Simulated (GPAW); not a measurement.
# ScIn3 (Pm-3m) in GPAW: convergence with k mesh

Aim: find how far k mesh must go before the results for ScIn3 settle, at PBE. This setting moves, with any that are tied to it; all else stays.

Everything below comes from runs of GPAW 26.7.0. Logs are shortened: lines on timing, memory, paths and dates and some standing lists are left out, and cuts for length are marked. The log counts tension as positive stress, the text compression.

### Step 1. The structure

The structure is cubic, space group Pm-3m (No. 221). Conventional cell: a = 4.460 Å, b = 4.460 Å, c = 4.460 Å, α = 90.00°, β = 90.00°, γ = 90.00°. In (site symmetry 4/mmm) is surrounded by 8 In at 3.15 Å and 4 Sc at 3.15 Å. Sc (site symmetry m-3m) is surrounded by 12 In at 3.15 Å.

### Step 2. With k mesh 2 × 2 × 2

The input, run.py:

```python
from ase.dft.bandgap import bandgap
from ase.io import read, write
from ase.units import GPa
from gpaw import GPAW, PW

atoms = read('POSCAR')

calc = GPAW(mode=PW(600),
            xc='PBE',
            kpts={'size': (2, 2, 2), 'gamma': True},
            occupations={'name': 'fermi-dirac', 'width': 0.05},
            nbands=41,
            convergence={'density': 1e-05, 'energy': 1e-05},
            maxiter=100,
            txt='gpaw.txt')
atoms.calc = calc
energy = atoms.get_potential_energy()
forces = atoms.get_forces()
stress = atoms.get_stress()
calc.write('gs.gpw')
write('result.traj', atoms)
print(f'Energy: {energy:.6f} eV')
print('Forces (eV/A):')
print(forces.round(4))
print('Stress (GPa):', (stress / GPa).round(3))
print('Fermi level:', round(calc.get_fermi_level(), 4), 'eV')
print(f'Gap: {bandgap(calc)[0]:.4f} eV, direct: {bandgap(calc, direct=True)[0]:.4f} eV')
```

The input, POSCAR:

```
ScIn3
1.0
    4.4600000000      0.0000000000      0.0000000000
    0.0000000000      4.4600000000      0.0000000000
    0.0000000000      0.0000000000      4.4600000000
In Sc
3 1
Direct
    0.5000000000      0.5000000000      0.0000000000
    0.5000000000      0.0000000000      0.5000000000
    0.0000000000      0.5000000000      0.5000000000
    0.0000000000      0.0000000000      0.0000000000
```

Potentials or basis: GPAW PAW data sets (gpaw-data 1.2.1), pw.

Launch:

```
OMP_NUM_THREADS=1 python run.py
```

Run time: 11 s. Hardware: 1 thread of Arm Neoverse V2, shared host; peak memory 0.18 GiB.

What came out:

| Quantity | Value |
| --- | --- |
| Free energy | -13.7284 eV |
| Pressure | 4.6 GPa |
| Band gap on the k mesh | none (metal or under the smearing width) |

### Step 3. With k mesh 3 × 3 × 3

Edit run.py of step 2 so:

```diff
@@ -9,3 +9,3 @@
             xc='PBE',
-            kpts={'size': (2, 2, 2), 'gamma': True},
+            kpts={'size': (3, 3, 3), 'gamma': True},
             occupations={'name': 'fermi-dirac', 'width': 0.05},
```

POSCAR is that of step 2.

Potentials or basis: GPAW PAW data sets (gpaw-data 1.2.1), pw.

Launch:

```
OMP_NUM_THREADS=1 python run.py
```

It took 11 s on 1 thread of Arm Neoverse V2, shared host; peak memory 0.18 GiB.

Results:

| Property | Result |
| --- | --- |
| Free energy | -14.1035 eV |
| Pressure | 2.2 GPa |
| Band gap on the k mesh | none (metal or under the smearing width) |

### Step 4. With k mesh 4 × 4 × 4

Edit run.py of step 3 so:

```diff
@@ -9,3 +9,3 @@
             xc='PBE',
-            kpts={'size': (3, 3, 3), 'gamma': True},
+            kpts={'size': (4, 4, 4), 'gamma': True},
             occupations={'name': 'fermi-dirac', 'width': 0.05},
```

POSCAR is that of step 3.

Launch:

```
OMP_NUM_THREADS=1 python run.py
```

It took 22 s on 1 thread of Arm Neoverse V2, shared host; peak memory 0.2 GiB.

It converged, with:

```
Free energy            : -14.2958 eV
Pressure               : 3.6 GPa
Band gap on the k mesh : none (metal or under the smearing width)
```

### Step 5. With k mesh 5 × 5 × 5

Edit run.py of step 4 so:

```diff
@@ -9,3 +9,3 @@
             xc='PBE',
-            kpts={'size': (4, 4, 4), 'gamma': True},
+            kpts={'size': (5, 5, 5), 'gamma': True},
             occupations={'name': 'fermi-dirac', 'width': 0.05},
```

POSCAR is that of step 4.

Launch:

```
OMP_NUM_THREADS=1 python run.py
```

It took 22 s on 1 thread of Arm Neoverse V2, shared host; peak memory 0.2 GiB.

Results (log left out):

```
Free energy            : -14.2712 eV
Pressure               : 2.6 GPa
Band gap on the k mesh : none (metal or under the smearing width)
```

### Step 6. With k mesh 6 × 6 × 6

Edit run.py of step 5 so:

```diff
@@ -9,3 +9,3 @@
             xc='PBE',
-            kpts={'size': (5, 5, 5), 'gamma': True},
+            kpts={'size': (6, 6, 6), 'gamma': True},
             occupations={'name': 'fermi-dirac', 'width': 0.05},
```

POSCAR is that of step 5.

Potentials or basis: GPAW PAW data sets (gpaw-data 1.2.1), pw.

Launch:

```
OMP_NUM_THREADS=1 python run.py
```

It took 42 s on 1 thread of Arm Neoverse V2, shared host; peak memory 0.22 GiB.

It converged, with:

| Quantity | Value |
| --- | --- |
| Free energy | -14.2929 eV |
| Pressure | 2.9 GPa |
| Band gap on the k mesh | none (metal or under the smearing width) |

### Step 7. With k mesh 7 × 7 × 7

Edit run.py of step 6 so:

```diff
@@ -9,3 +9,3 @@
             xc='PBE',
-            kpts={'size': (6, 6, 6), 'gamma': True},
+            kpts={'size': (7, 7, 7), 'gamma': True},
             occupations={'name': 'fermi-dirac', 'width': 0.05},
```

POSCAR is that of step 6.

Launch:

```
OMP_NUM_THREADS=1 python run.py
```

Wall time 42 s (1 thread of Arm Neoverse V2, shared host); peak memory 0.22 GiB.

Results (log left out):

- Free energy: -14.2523 eV
- Pressure: 2.8 GPa
- Band gap on the k mesh: none (metal or under the smearing width)

### Step 8. With k mesh 8 × 8 × 8

Edit run.py of step 7 so:

```diff
@@ -9,3 +9,3 @@
             xc='PBE',
-            kpts={'size': (7, 7, 7), 'gamma': True},
+            kpts={'size': (8, 8, 8), 'gamma': True},
             occupations={'name': 'fermi-dirac', 'width': 0.05},
```

POSCAR is that of step 7.

Potentials or basis: GPAW PAW data sets (gpaw-data 1.2.1), pw.

Launch:

```
OMP_NUM_THREADS=1 python run.py
```

gpaw.txt:

```text
__  _  _
 | _ |_)|_||  |
 |__||  | ||/\| - 26.7.0

Input parameters:
  mode=PW(ecut=600.0),
  convergence={'density': 1e-05, 'energy': 1e-05},
  kpts=MonkhorstPack(size=(8, 8, 8), gamma=True),
  maxiter=100,
  nbands=41,
  occupations=Occupations(name='fermi-dirac', width=0.05),
  xc=XC(name='PBE')

Diagonalizing LCAO Hamiltonian
Converting LCAO to pw mode
    .----------.
   /|          |
  / |          |
 *  |          |
 |In|          |
 |  .----------.
 | /  In      /
 |/     In   /
 Sc---------*

Atoms  # Å, Bohr magnetons
|   | symbol |        x |        y |        z |    initial magnetic moments |
|---|--------|----------|----------|----------|-----------------------------|
| 0 |     In | 2.230000 | 2.230000 | 0.000000 | ( 0.0000,  0.0000,  0.0000) |
| 1 |     In | 2.230000 | 0.000000 | 2.230000 | ( 0.0000,  0.0000,  0.0000) |
| 2 |     In | 0.000000 | 2.230000 | 2.230000 | ( 0.0000,  0.0000,  0.0000) |
| 3 |     Sc | 0.000000 | 0.000000 | 0.000000 | ( 0.0000,  0.0000,  0.0000) |

Unit cell  # Å
| periodic |        x |        y |        z |  lengths |    angles |
|----------|----------|----------|----------|----------|-----------|
|      yes | 4.460000 | 0.000000 | 0.000000 | 4.460000 | 90.000000 |
|      yes | 0.000000 | 4.460000 | 0.000000 | 4.460000 | 90.000000 |
|      yes | 0.000000 | 0.000000 | 4.460000 | 4.460000 | 90.000000 |

Number of symmetries: 48
Symmetry operations  # r_c * U_cc + t_c -> r_c
|    | kind |            matrix            |
|----|------|------------------------------|
|  0 |  E   |  1, 0, 0,  0, 1, 0,  0, 0, 1 |
|  1 |  σ   |  1, 0, 0,  0, 1, 0,  0, 0,-1 |
|  2 |  σ   |  1, 0, 0,  0, 0, 1,  0, 1, 0 |
|  3 |  C4  |  1, 0, 0,  0, 0, 1,  0,-1, 0 |
|  4 |  C4  |  1, 0, 0,  0, 0,-1,  0, 1, 0 |
|  5 |  σ   |  1, 0, 0,  0, 0,-1,  0,-1, 0 |
|  6 |  σ   |  1, 0, 0,  0,-1, 0,  0, 0, 1 |
|  7 |  C2  |  1, 0, 0,  0,-1, 0,  0, 0,-1 |
|  8 |  σ   |  0, 1, 0,  1, 0, 0,  0, 0, 1 |
|  9 |  C2  |  0, 1, 0,  1, 0, 0,  0, 0,-1 |
| 10 |  C3  |  0, 1, 0,  0, 0, 1,  1, 0, 0 |
| 11 |  S6  |  0, 1, 0,  0, 0, 1, -1, 0, 0 |
| 12 |  S6  |  0, 1, 0,  0, 0,-1,  1, 0, 0 |
| 13 |  C3  |  0, 1, 0,  0, 0,-1, -1, 0, 0 |
| 14 |  C4  |  0, 1, 0, -1, 0, 0,  0, 0, 1 |
| 15 |  S4  |  0, 1, 0, -1, 0, 0,  0, 0,-1 |
| 16 |  C3  |  0, 0, 1,  1, 0, 0,  0, 1, 0 |
| 17 |  S6  |  0, 0, 1,  1, 0, 0,  0,-1, 0 |
| 18 |  σ   |  0, 0, 1,  0, 1, 0,  1, 0, 0 |
| 19 |  C4  |  0, 0, 1,  0, 1, 0, -1, 0, 0 |
| 20 |  C2  |  0, 0, 1,  0,-1, 0,  1, 0, 0 |
| 21 |  S4  |  0, 0, 1,  0,-1, 0, -1, 0, 0 |
| 22 |  S6  |  0, 0, 1, -1, 0, 0,  0, 1, 0 |
| 23 |  C3  |  0, 0, 1, -1, 0, 0,  0,-1, 0 |
| 24 |  S6  |  0, 0,-1,  1, 0, 0,  0, 1, 0 |
| 25 |  C3  |  0, 0,-1,  1, 0, 0,  0,-1, 0 |
| 26 |  C4  |  0, 0,-1,  0, 1, 0,  1, 0, 0 |
| 27 |  σ   |  0, 0,-1,  0, 1, 0, -1, 0, 0 |
| 28 |  S4  |  0, 0,-1,  0,-1, 0,  1, 0, 0 |
| 29 |  C2  |  0, 0,-1,  0,-1, 0, -1, 0, 0 |
| 30 |  C3  |  0, 0,-1, -1, 0, 0,  0, 1, 0 |
| 31 |  S6  |  0, 0,-1, -1, 0, 0,  0,-1, 0 |
| 32 |  C4  |  0,-1, 0,  1, 0, 0,  0, 0, 1 |
| 33 |  S4  |  0,-1, 0,  1, 0, 0,  0, 0,-1 |
| 34 |  S6  |  0,-1, 0,  0, 0, 1,  1, 0, 0 |
| 35 |  C3  |  0,-1, 0,  0, 0, 1, -1, 0, 0 |
| 36 |  C3  |  0,-1, 0,  0, 0,-1,  1, 0, 0 |
| 37 |  S6  |  0,-1, 0,  0, 0,-1, -1, 0, 0 |
| 38 |  σ   |  0,-1, 0, -1, 0, 0,  0, 0, 1 |
| 39 |  C2  |  0,-1, 0, -1, 0, 0,  0, 0,-1 |
| 40 |  σ   | -1, 0, 0,  0, 1, 0,  0, 0, 1 |
| 41 |  C2  | -1, 0, 0,  0, 1, 0,  0, 0,-1 |
| 42 |  C2  | -1, 0, 0,  0, 0, 1,  0, 1, 0 |
| 43 |  S4  | -1, 0, 0,  0, 0, 1,  0,-1, 0 |
| 44 |  S4  | -1, 0, 0,  0, 0,-1,  0, 1, 0 |
| 45 |  C2  | -1, 0, 0,  0, 0,-1,  0,-1, 0 |
| 46 |  C2  | -1, 0, 0,  0,-1, 0,  0, 0, 1 |
| 47 |  i   | -1, 0, 0,  0,-1, 0,  0, 0,-1 |

BZ-sampling:
  Number of BZ points: 512
  Number of IBZ points: 35

  Monkhorst-Pack size: [8, 8, 8]
  Monkhorst-Pack shift: [0.0625, 0.0625, 0.0625]

K-points  # in reciprocal-cell coordinates
|     |                                coordinates |     weight |
|-----|--------------------------------------------|------------|
|   0 | (  0.00000000,   0.00000000,   0.00000000) | 0.00195312 |
|   1 | (  0.12500000,   0.00000000,   0.00000000) | 0.01171875 |
|   2 | (  0.12500000,   0.12500000,   0.00000000) | 0.02343750 |
|   3 | (  0.12500000,   0.12500000,   0.12500000) | 0.01562500 |
|   4 | (  0.25000000,   0.00000000,   0.00000000) | 0.01171875 |
|   5 | (  0.25000000,   0.12500000,   0.00000000) | 0.04687500 |
|   6 | (  0.25000000,   0.12500000,   0.12500000) | 0.04687500 |
|   7 | (  0.25000000,   0.25000000,   0.00000000) | 0.02343750 |
|   8 | (  0.25000000,   0.25000000,   0.12500000) | 0.04687500 |
|   9 | (  0.25000000,   0.25000000,   0.25000000) | 0.01562500 |
| ... |                                            |            |
|  34 | (  0.50000000,   0.50000000,   0.50000000) | 0.00195312 |

Plane wave coefficients: 3016
Cutoff: 600.0 eV

Spin-components: 1 (collinear spins)
Bands:           41
Projectors:      24
Spin-degeneracy: 2
Datatype:        complex128

Parallelization:
  kpt:    1
  domain: 1
  band:   1

Density:
  Valence electrons: 50.0
  Components: 1
  Grid points: [27 27 27]
  Charge: 0.0  # |e|

Potential:
  Grid points: [27 27 27]

species:
  In:
    name:    Indium
    Z:       49.0
    valence: 13
    core:    36
    charge:  0.0  # [|e|]
    compensation charges:
      type: gauss
      rc: 0.36  # [Å]
      lmax: 2
    cutoffs:
      filter: 2.09  # [Å]
      core: 2.48  # [Å]
    projectors
    | kind |    occ | energy [eV] | rcut [Å] |
    |------|--------|-------------|----------|
    |   5s |  2.000 |      -8.203 |    1.185 |
    |   5p |  1.000 |      -2.521 |    1.244 |
    |   4d | 10.000 |     -18.629 |    1.148 |
    |    s |        |      19.008 |    1.185 |
    |    p |        |      24.691 |    1.244 |
    |    d |        |       8.583 |    1.148 |

    Using partial waves for In as LCAO basis

  Sc:
    name:    Scandium
    Z:       21.0
    valence: 11
    core:    10
    charge:  0.0  # [|e|]
    compensation charges:
      type: gauss
      rc: 0.39  # [Å]
      lmax: 2
    cutoffs:
      filter: 2.14  # [Å]
      core: 1.08  # [Å]
    projectors
    | kind |    occ | energy [eV] | rcut [Å] |
    |------|--------|-------------|----------|
    |   3s |  2.000 |     -55.031 |    1.228 |
    |   4s |  2.000 |      -4.183 |    1.228 |
    |   3p |  6.000 |     -33.625 |    1.281 |
    |   4p |  0.000 |      -1.467 |    1.281 |
    |   3d |  1.000 |      -3.233 |    1.196 |
    |    d |        |      23.979 |    1.196 |

    Using partial waves for Sc as LCAO basis

Reference energy: -500715.142101  # eV

eigensolver:
  PPCG
  Converge bands: occupied
  niter=2

density mixing:
  MSR1-Mixer
  Pratt-step length: 0.05
  Maximum mixing coefficient: 0.75
  Old densities: 10
  SVD Regularization: 0.005
  Good broyden scale: 1.0
  Trust region scale: 1.0
  Backstep threshold: 4.0
  History deletion threshold: 6.0
  Fourier metric: weight=20.0, sigma=0.015

occupation numbers:
  Fermi-Dirac:
    width: 0.0500  # eV

poisson solver:
  ecut: 4800.0  # eV

xc functional:
  name: PBE with 2 nearest neighbor stencil

convergence criteria:
- Maximum integral of absolute [dens]ity change: 1e-05 electrons / valence electron
- Maximum [total energy] change in last 3 cyles: 1e-05 eV / valence electron
- Maximum integral of absolute [eigenst]ate change: 4e-08 eV^2 / valence electron
maximum number of iterations: 100

SCF iterations
|iter     | |      energy | eigst |  dens |
|---------|-|-------------|-------|-------|
|iter:   1| |  -14.585453 | +0.20 |       |
|iter:   2| |  -14.532614 | -1.48 | -1.43 |
|iter:   3| |  -14.329298 | -1.74 | -1.47 |
|iter:   4| |  -14.263525 | -2.68 | -1.74 |
|iter:   5| |  -14.263575 | -3.53 | -2.07 |
|iter:   6| |  -14.263428c| -3.98 | -2.36 |
|iter:   7| |  -14.263438c| -5.41 | -3.64 |
|iter:   8| |  -14.263438c| -6.30 | -4.05 |
|iter:   9| |  -14.263437c| -7.47c| -4.58 |
|iter:  10| |  -14.263437c| -8.16c| -5.56c|

Converged in 10 steps
Energy contributions relative to reference atoms: (reference = -500715.142101)

Energy contributions:
  Kinetic:          35.383771
  Coulomb:         -29.652439
  Zero:              0.712415
  External:          0.000000
  Xc:              -20.700505
  Entropy:          -0.013360
  Spinorbit:         0.000000
  ----------------------------
  Free energy:     -14.270117
  Extrapolated:    -14.263437

dipole moment: (-26.960332, -26.960332, -26.960332)  # |e|*Ang

Fermi level: 8.445
Eigenvalues  # (at kpt = [0.000, 0.000, 0.000])
| band index |      eig [eV] | occ [0-2] |
|------------|---------------|-----------|
|          0 |       -41.468 |     2.000 |
|        ... |               |           |
|         17 |        -5.762 |     2.000 |
|         18 |        -5.762 |     2.000 |
|         19 |        -1.525 |     2.000 |
|         20 |         5.876 |     2.000 |
|         21 |         5.876 |     2.000 |
|         22 |         6.422 |     2.000 |
[... 8 lines left out ...]
|         31 |        12.891 |     0.000 |
|         32 |        12.891 |     0.000 |
|        ... |               |           |
|         40 |        22.389 |     0.000 |

No gap
No difference between direct/indirect transitions

Forces  # eV/Ang
|        x |        y |        z |
|----------|----------|----------|
| -0.00000 |  0.00000 | -0.00000 |  # In   0
|  0.00000 | -0.00000 | -0.00000 |  # In   1
| -0.00000 | -0.00000 |  0.00000 |  # In   2
|  0.00000 |  0.00000 |  0.00000 |  # Sc   3

Stress tensor  # eV/Ang^3
|         x |         y |         z |
|-----------|-----------|-----------|
| -0.017797 |  0.000000 |  0.000000 |
|  0.000000 | -0.017797 |  0.000000 |
|  0.000000 |  0.000000 | -0.017797 |

# Writing to gs.gpw (mode='')
```

It took 73 s on 1 thread of Arm Neoverse V2, shared host; peak memory 0.25 GiB.

What came out:

```
Free energy            : -14.2701 eV
Pressure               : 2.9 GPa
Band gap on the k mesh : none (metal or under the smearing width)
```

### Step 9. Result

```csv
k mesh,"energy less the tightest run, at zero smearing (meV/atom)",pressure (GPa),SCF cycles,CPU time (s),peak memory (GiB)
2 × 2 × 2,137.98,4.63,10,11,0.18
3 × 3 × 3,43.30,2.23,10,11,0.18
4 × 4 × 4,-5.19,3.59,10,22,0.2
5 × 5 × 5,-0.40,2.56,10,22,0.2
6 × 6 × 6,-6.38,2.90,10,42,0.22
7 × 7 × 7,6.00,2.78,10,42,0.22
8 × 8 × 8,0.00,2.85,10,73,0.25
```

Against the tightest run, the pressure stays within 0.1 GPa from 6 × 6 × 6 on. Not settled before the last step: the energy (to 1 meV/atom). Meshes of other sizes hit other points, so gaps and Fermi surfaces needn't settle smoothly. The tightest run that finished is the yardstick and may itself not be fully converged.
